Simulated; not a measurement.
TePt:

```
CELL_PARAMETERS angstrom
1.98157 1.14406 6.66103
-1.98157 1.14406 6.66103
0.00000 -2.28812 6.66103
ATOMIC_POSITIONS crystal
Pt 0.12967 0.12967 0.12967
Pt 0.87033 0.87033 0.87033
Te 0.40200 0.40200 0.40200
Te 0.59800 0.59800 0.59800
```

| Property | Result |
| --- | --- |
| Program | unnamed code |
| Task | relaxation of cell and atoms |
| Functional | PBE |
| Potentials or basis | built-in PAW |
| Cutoff | 420 eV (not typed: the program's choice for these potentials) |
| k mesh | 8 × 8 × 8 |
| Occupations | fermi-dirac, width 0.05 eV |
| Spin | no spin polarisation |
| Hubbard terms | Pt d U = 5 eV |

At the start: volume 22.65 Å³/atom.

**Question.** How do energy, volume and symmetry change on relaxing?

**Answer.** It ends after 4 steps and the volume is 23.54 Å³/atom (+3.9 %); space group R-3m (No. 166, to 0.05 Å).

Step by step:
```
step  energy change (eV)  largest force (eV/Å)  volume (Å³)
   1              0.0000                0.4486        90.60
   2             -0.0598                0.0517        94.28
   3             -0.0604                0.0038        94.16
   4             -0.0613                0.0039        94.16
```

Final structure:
```xyz
4
Lattice="2.0192 1.1658 6.6663 -2.0192 1.1658 6.6663 0.0000 -2.3316 6.6663" Properties=species:S:1:pos:R:3 pbc="T T T"
Pt    0.0000    0.0000    2.5954
Pt    0.0000    0.0000   17.4036
Te    0.0000    0.0000    8.0417
Te    0.0000    0.0000   11.9572
```

Caveat: the plane-wave basis is chosen anew once the cell has moved, so the energies of steps on either side of that aren't comparable; U without spin polarisation on a metal has little footing; the U is typed as a test and isn't derived for this compound.

Run time: the PBE+U cell relaxation behind this (4 atoms in its input) needed 70 s of wall time on 2 threads of Arm Neoverse N1, with a peak memory of 0.64 GiB. Command: `dft run input.yaml --threads 2 --pin off --max-ram 5632MiB --backend cpu --events-out ev --progress --plain --runs-dir out`. The host was shared, so the time is rough. The program was a development build.
